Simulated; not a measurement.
Input of a run:

File input.yaml:

```yaml
crystal:
  lattice:
    - [3.4333277683, 0.0, 0.0]
    - [-1.7166638842, 2.9733490669, 0.0]
    - [0.0, 0.0, 6.39995]
  atoms:
    - { symbol: Ta, position: [0.0, 0.0, 0.010597] }
    - { symbol: Se, position: [0.6666666667, 0.3333333333, 0.743908] }
    - { symbol: S, position: [0.3333333333, 0.6666666667, 0.245495] }
kpoints:
  mp_grid: { grid: [9, 9, 4] }
  band_path:
    path:
      - [0.0, 0.0, 0.0]
      - [0.5, 0.0, 0.0]
      - [0.3333333333, 0.3333333333, 0.0]
      - [0.0, 0.0, 0.0]
      - [0.0, 0.0, 0.5]
      - [0.5, 0.0, 0.5]
      - [0.3333333333, 0.3333333333, 0.5]
      - [0.0, 0.0, 0.5]
    npoints: 10
scf:
  occupations: { method: fermi_dirac, width: 0.05 }
hamiltonian:
  xc: pbesol
  pseudopotentials:
    kind: all_electron
    lapw: { basis_error: 0.002 }
    relativity: none
output:
  forces: true
  stress: true
  eigenvalues: true
```

Potentials or basis: all-electron LAPW, non-relativistic.

Run with:

```console
$ dft run input.yaml --threads 2 --pin off --max-ram 8192MiB --backend cpu --events-out ev --progress --plain --runs-dir out
```

Q: What does it give for the largest force?

A: 0.180 eV/Å.

Q: Estimate the band gap along the path.

A: None (metal or under the smearing width).

Stress tensor (GPa, compression positive):
```
-1.25  0.00  0.00
 0.00 -1.25  0.00
 0.00  0.00  0.07
```

Caveat: relativity is left out, which matters for the heavier elements; spin-orbit coupling is left out, which moves the levels of the heavy elements; this functional lacks dispersion, which binds the layers, so the pressure and a relaxed spacing across them are unreliable.

Timing: the PBEsol band structure behind this (3 atoms in its input) took 37 s of wall time on 2 threads of Arm Neoverse V1, with a peak memory of 0.44 GiB. The host was shared, so the time is rough. The program was a development build.
